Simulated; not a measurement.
# In$_{3}$GaN$_{4}$ (P3m1), ideal shear of a crystal plane

Theory: DFT r2SCAN, scalar-relativistic, plane waves, PAW. The runs took a 500 eV cutoff, a Γ-centred 11×11×3 mesh and Gaussian smearing (0.03 eV). No spin polarisation. Energies are free energies at this smearing, counted from the undisturbed cell; pressure is positive in compression.

The starting cell (relaxed at this level; it needn't be the usual structure):

```
In Ga N
1.0
    -3.45510    0.00000    0.00000
    -1.72755   -2.99221    0.00000
     0.00000    0.00000   11.24860
In Ga N
3 1 4
Direct
  0.00000 0.00000 0.35670
  0.33333 0.33333 0.61618
  0.33333 0.33333 0.09702
  0.00000 0.00000 0.85366
  0.00000 0.00000 0.68232
  0.00000 0.00000 0.16483
  0.33333 0.33333 0.90298
  0.33333 0.33333 0.42430
```

The cut lies on the cell's a–b face, a (0 0 1) plane (indices in the standard cell, whose axes needn't be the Cartesian ones shown) of area 10.34 Å², between layers 2.18 Å apart. Vector c is tilted by f times 1·a + 0·b (length 3.455 Å) with the atoms' Cartesian places fixed: one unrelaxed fault a cell. The traction is dγ/du, the slope of γ against the slip u in Å. Some rows repeat others by symmetry and weren't run.

```csv
f,γ (mJ/m²),traction (GPa)
0.0000,0,0.0
0.1000,98,5.8
0.2000,400,11.6
0.3000,866,14.5
0.4000,1319,10.5
0.5000,1513,0.0
0.6000,1319,-10.5
0.7000,866,-14.5
0.8000,400,-11.6
0.9000,98,-5.8
```

Q: Read off the first barrier and the stress needed to climb it, and compare with Frenkel's sinusoid.

A: The first sampled maximum lies at f = 0.500, a slip of 1.73 Å, with γ ≈ 1513 mJ/m², which stands in for the unstable fault energy γ_us, and the steepest sampled slope before it is 14.5 GPa. A sinusoid γ = γ_us sin²(πu/λ) with its maximum there has λ = 3.46 Å and a largest slope πγ_us/λ = 13.8 GPa (1 mJ/m² per Å = 0.01 GPa). The stand-in is too high: the stress and forces give a traction of 1.4 GPa across the line at this point, so it is no saddle, and slip that bends off the line crosses lower.

Q: Is there a metastable fault on this line?

A: Apart from points where γ returns to about zero, no local minimum shows among the samples, so at this sampling the line offers no fault for a dislocation to split on; a fault can still lie off the line.

The cut is rigid; relaxing the faces lowers these energies and usually the stresses.

Cost: 6 runs of about 9 core-minutes in all, on Intel Xeon 6975P-C (Granite Rapids) (shared hosts).